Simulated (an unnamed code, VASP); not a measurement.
One calculation of TiCo, two programs

```xyz
2
Lattice="2.9734 0.0000 0.0000 0.0000 2.9734 0.0000 0.0000 0.0000 2.9734" Properties=species:S:1:pos:R:3 pbc="T T T"
Ti    1.4867    1.4867    1.4867
Co    0.0000    0.0000    0.0000
```

Alike in both runs: functional PBE; k mesh 6 × 6 × 6; occupations gaussian, width 0.1 eV; collinear spin.

The unnamed code relaxed the structure, and its values are those at the end. VASP's run is a single point on that final structure, the one shown.

|  | VASP | unnamed code |
| --- | --- | --- |
| version | VASP 6.6.1 | unnamed code |
| potentials or method | VASP PAW PBE potentials, release 64 (Ti_sv, Co) | scalar-relativistic, plane waves, PAW |
| plane-wave cutoff (eV) | 520 | 420 |
| valence electrons in the cell | 21 | 29 |

The unnamed code gave:

- gap on the k mesh at the Fermi level (eV): none
- pressure (GPa): 0.3
- net moment per atom (μB): 0.19
- size of the moment on the site where the two differ most (μB): 0.52

Problem. What did VASP give for the same quantities?

Solution. gap on the k mesh at the Fermi level (eV): none; pressure (GPa): -0.1; net moment per atom (μB): 0.18; size of the moment on the site where the two differ most (μB): 0.49.

Site moments also hang on the region over which each program counts them. A gap of «none» marks a metal or a gap that the smearing closes. The two sets of potentials don't hold the same shells in valence.
